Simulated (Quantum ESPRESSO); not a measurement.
## SrCd: equation of state with PBE

The system is SrCd.

```
Cd Sr
1.0
     4.00300    0.00000    0.00000
     0.00000    4.00300    0.00000
     0.00000    0.00000    4.00300
Cd Sr
1 1
Direct
  0.00000 0.00000 0.00000
  0.50000 0.50000 0.50000
```

```yaml
Program: Quantum ESPRESSO 7.5
Task: equation of state
Functional: PBE
Potentials_or_basis: SSSP 1.3 efficiency PBE
Cutoff: 816 eV
Density_cutoff: 6531 eV
k_mesh: 7 × 7 × 7
Occupations: fermi-dirac, width 0.05 eV
Spin: no spin polarisation
Mixing_beta: 0.5
Most_SCF_iterations: 120
SCF_threshold: 4e-10 Ry
```

```
Equilibrium volume : 33.94 Å³/atom (rough: see the caveat)
Bulk modulus       : 25 GPa (rough)
```

Energy against volume, from the lowest point:
```
volume (Å³/atom)  energy (meV/atom)
          30.148              40.04
          30.789              26.66
          31.431              16.31
          32.072               8.72
          32.713               3.63
          33.355               0.79
          33.996               0.00
```

All runs of the series together: 4.6 min on 1 thread of Arm Neoverse V1, on a shared host.

Caveat: the minimum lies near or beyond the end of the volumes run.
